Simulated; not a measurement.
The following input was run with an electronic-structure code.

```yaml
crystal:
  lattice:
    - [3.8911201359, 0.0, 0.0]
    - [0.0, 5.5028748691, 0.0]
    - [0.0, 0.0, 23.2543123036]
  atoms:
    - { symbol: Sr, position: [0.0, 0.5, 0.3225208255] }
    - { symbol: Ti, position: [0.5, 0.0, 0.3225208255] }
    - { symbol: O, position: [0.0, 0.0, 0.3225208255] }
    - { symbol: O, position: [0.5, 0.75, 0.3816805503] }
    - { symbol: O, position: [0.5, 0.25, 0.3816805503] }
    - { symbol: Sr, position: [0.0, 0.0, 0.4408402752] }
    - { symbol: Ti, position: [0.5, 0.5, 0.4408402752] }
    - { symbol: O, position: [0.0, 0.5, 0.4408402752] }
    - { symbol: O, position: [0.5, 0.25, 0.5] }
    - { symbol: O, position: [0.5, 0.75, 0.5] }
    - { symbol: Sr, position: [0.0, 0.5, 0.5591597248] }
    - { symbol: Ti, position: [0.5, 0.0, 0.5591597248] }
    - { symbol: O, position: [0.0, 0.0, 0.5591597248] }
    - { symbol: O, position: [0.5, 0.75, 0.6183194497] }
    - { symbol: O, position: [0.5, 0.25, 0.6183194497] }
    - { symbol: Sr, position: [0.0, 0.0, 0.6774791745] }
    - { symbol: Ti, position: [0.5, 0.5, 0.6774791745] }
    - { symbol: O, position: [0.0, 0.5, 0.6774791745] }
basis:
  ecutwfc: 420
kpoints:
  mp_grid: { grid: [7, 5, 1] }
hamiltonian:
  xc: pbesol
scf:
  occupations: { method: gaussian, width: 0.05 }
  max_iter: 5
output:
  forces: true
  stress: true
  eigenvalues: true
efield:
  axis: 3
  dipole_correction: true
  ramp_width: 0.04
```

Command:
```bash
dft run input.yaml --threads 2 --pin off --max-ram 5120MiB --backend cpu --events-out ev --progress --plain --runs-dir out
```

These are results of DFT PBEsol, scalar-relativistic, plane waves, PAW, not measurements.

Abridged output:

```
Pseudopotentials: kind: paw
Pseudopotential: Sr, paw, valence charge 10, recommended cutoff 420 eV (normal)
Pseudopotential: Ti, paw, valence charge 12, recommended cutoff 420 eV (normal)
Pseudopotential: O, paw, valence charge 6, recommended cutoff 420 eV (normal)
Functional definition: PBEsol
Crystal: 18 atoms, lattice volume = 497.929 Å³
Basis set: ecut = 420 eV, 9775 PW (Γ), exchange–correlation on 54×80×320 points (8 copies of the dense FFT grid, shifted against one another)
Bands: 92, of which v1, the nominal top of the filled ones, is band 74 counted from 1 (73 counted from 0)
Symmetry: 4 space group operations
k-points: 12 of 35
Initial density: superposition of atomic densities (neutral atoms: chi_scale 0, normalization atom), corrected by the library's trained network
Initial wavefunctions: pseudopotential atomic-orbital guess
Functional: x = pbesol(κ = 0.804, μ = 0.12345679), c = pbesol(β = 0.046)
SCF iter   1: F=—  HF=-29497.713030 eV  |F-HF|=—  |Δ(HF+E_count)|=         —  Δρ=1.28e-2  dr2=1.10e0  ethr=1.77e-3  p=0.000 e·Å  D=9.38e-14 V/Å  ΔV_dip= 0.00 eV  dr2_dipole=1.40e-6  V_vac-E_F(+/−)=3.57/3.58 eV  ⟨swp⟩=10.9  Hψ=6234  notcnv=0  defer=5
efield: sawtooth ramp at fractional position 0.9800 (placed from the atoms, in the widest stretch of the axis that holds none; the zero of the levels goes with the place), width 0.0400; the density the first Hamiltonian is built on has a dipole p = 0.000 e·Å; the dipole correction subtracts the counter field D = 9.38e-14 V/Å, which shifts the + side's vacuum level by  0.00 eV against the − side's; the planar-averaged density in the ramp window peaks in size at 5.2e-5 e/Å³
SCF iter   2: F=—  HF=-29497.751337 eV  |F-HF|=—  |Δ(HF+E_count)|=   3.83e-2  Δρ=1.54e-2  dr2=1.00e0  ethr=7.42e-4  p=0.000 e·Å  D=4.35e-6 V/Å  ΔV_dip= 0.00 eV  dr2_dipole=6.81e-6  V_vac-E_F(+/−)=3.58/3.58 eV  ⟨swp⟩=2.7  Hψ=2048  notcnv=0  defer=122
SCF iter   3: F=—  HF=-29497.560117 eV  |F-HF|=—  |Δ(HF+E_count)|=   1.91e-1  Δρ=3.56e-3  dr2=1.64e-1  ethr=6.78e-4  p=0.000 e·Å  D=3.88e-6 V/Å  ΔV_dip= 0.00 eV  dr2_dipole=8.74e-7  V_vac-E_F(+/−)=3.58/3.58 eV  ⟨swp⟩=10.8  Hψ=9304  notcnv=0
SCF iter   4: F=—  HF=-29497.554161 eV  |F-HF|=—  |Δ(HF+E_count)|=   5.96e-3  Δρ=2.49e-3  dr2=5.62e-2  ethr=1.11e-4  p=0.000 e·Å  D=6.24e-6 V/Å  ΔV_dip= 0.00 eV  dr2_dipole=3.12e-8  V_vac-E_F(+/−)=3.58/3.58 eV  ⟨swp⟩=8.4  Hψ=7124  notcnv=0
SCF iter   5: F=—  HF=-29497.548642 eV  |F-HF|=—  |Δ(HF+E_count)|=   5.52e-3  Δρ=1.26e-3  dr2=1.14e-2  ethr=3.79e-5  p=0.000 e·Å  D=4.08e-6 V/Å  ΔV_dip= 0.00 eV  dr2_dipole=4.28e-7  V_vac-E_F(+/−)=3.58/3.58 eV  ⟨swp⟩=8.4  Hψ=6842  notcnv=0
Error: did not converge after 5 iterations: dr2 = 1.14e-2 (threshold 1.00e-7), under the density mixer `msr1`, which `scf.mixing.algorithm: auto` chose by the deck's other keys (type `scf.mixing.algorithm: msr1` to keep it); raise `scf.max_iter`, which need not help a stalled SCF, or adjust the mixing (`scf.mixing`) or, under a smearing, its width (`scf.occupations.width`, in either direction: another width is another result); this SCF holds its density and magnetisation to the symmetry operations that it keeps, and cannot end on a state that breaks one of them: if the state sought breaks one, re-run with `crystal.symmetry.detect: false`, without `crystal.symmetry.time_reversal: true`, on a  ...
```

The run did not converge.

It took 11 s on 2 threads of AMD EPYC 9R45 96-Core Processor (Zen 5) (shared host), peak memory 1.1 GiB.